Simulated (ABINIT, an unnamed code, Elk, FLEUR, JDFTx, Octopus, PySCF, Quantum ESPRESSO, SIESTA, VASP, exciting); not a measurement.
# One calculation of GaP, 12 ways

```xyz
2
Lattice="0.0000 2.7252 2.7252 2.7252 0.0000 2.7252 2.7252 2.7252 0.0000" Properties=species:S:1:pos:R:3 pbc="T T T"
Ga    0.0000    0.0000    0.0000
P     4.0879    4.0879    4.0879
```

Alike in all runs: functional PBE; k mesh 8 × 8 × 8; occupations fermi-dirac, width 0.05 eV; no spin polarisation; no spin-orbit coupling. Pressure is positive in compression and, in plane waves, holds the error of the finite cutoff, which the unnamed code's Pulay term estimates and takes out.

```tsv
program and potentials	plane-wave cutoff (eV)	notes	band gap (eV)	pressure (GPa)
JDFTx, PseudoDojo-SR-PBE-0.5-standard	1088	-	1.64	2.58
ABINIT, JTH PAW PBE v2.0	544	-	1.64	2.55
Quantum ESPRESSO, SSSP 1.3 efficiency PBE	952	-	1.64	2.39
Octopus, pseudodojo_pbe (PseudoDojo 0.5, PBE)	-	-	1.64	-
PySCF, DZVP-MOLOPT-SR/GTH-PBE (potentials made for PBE)	-	atomic basis	1.66	-
unnamed code, unnamed-code PAW (earlier soft set)	420	-	?	?
SIESTA, files PseudoDojo sr-pbe-0.4.1-standard, DZP (energy shift 0.003 Ry; two zetas on semicore shells)	-	atomic basis	1.64	3.08
exciting, all-electron LAPW+lo, shipped species files, valence relativity iora*	-	-	1.65	-
Elk, all-electron APW+lo, large basis	-	-	1.64	-
FLEUR, all-electron, FLAPW	-	-	1.65	-
unnamed code, all-electron LAPW, scalar-relativistic	-	-	1.64	2.48
VASP, PBE PAW files Ga_d, P, 520 eV	520	-	1.64	2.48
```

Q: Estimate from the other rows what the run with the unnamed code, unnamed-code PAW (earlier soft set) gave.

A: Band gap 1.64 eV; pressure 2.53 GPa. Its pressure holds a Pulay term of +0.03 GPa. The other rows, which needn't bracket it: band gap 1.64 to 1.66; pressure 2.39 to 3.08.

Cost: PBE single point in the unnamed code (2 runs), 1.1 to 16 s each on one thread. The hosts were shared, and the unnamed code was a development build. The version of Quantum ESPRESSO was 7.5.
